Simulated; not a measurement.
# Cr (Im-3m): equation of state

Aim: energy against volume of Cr in PBEsol, for its equilibrium volume and stiffness.

Everything below comes from runs of the program. Logs are shortened: lines on timing, memory, paths and dates and some standing lists are left out, and cuts for length are marked.

## 1. The structure

It takes space group Im-3m (No. 229, cubic). Conventional cell: a = 2.969 Å, b = 2.969 Å, c = 2.969 Å, α = 90.00°, β = 90.00°, γ = 90.00°. Cr (site symmetry m-3m) has 8 Cr at 2.57 Å as nearest neighbours.

## 2. Equation of state, PBEsol, collinear spin, ferromagnetic start

Potentials or basis: all-electron LAPW, scalar-relativistic.

This step only gathers the single runs of the series.

What came out:

| Item | Value |
| --- | --- |
| Equilibrium volume | 11.13 Å³/atom (rough: see the caveat) |
| Bulk modulus | 285 GPa (rough) |

Energy against volume, from the lowest point:
```
volume (Å³/atom)  energy (meV/atom)
          12.299               0.00
          12.561              40.24
          12.823              85.95
          13.084             136.47
          13.346             191.22
          13.608             249.68
          13.870             311.38
```

Caveat: the minimum lies near or beyond the end of the volumes run; the starting moments weren't kept.

A run of the PBEsol equation of state behind this needed 55 s (wall time) on 2 threads of Arm Neoverse V2. The host was shared, and the program was a development build.
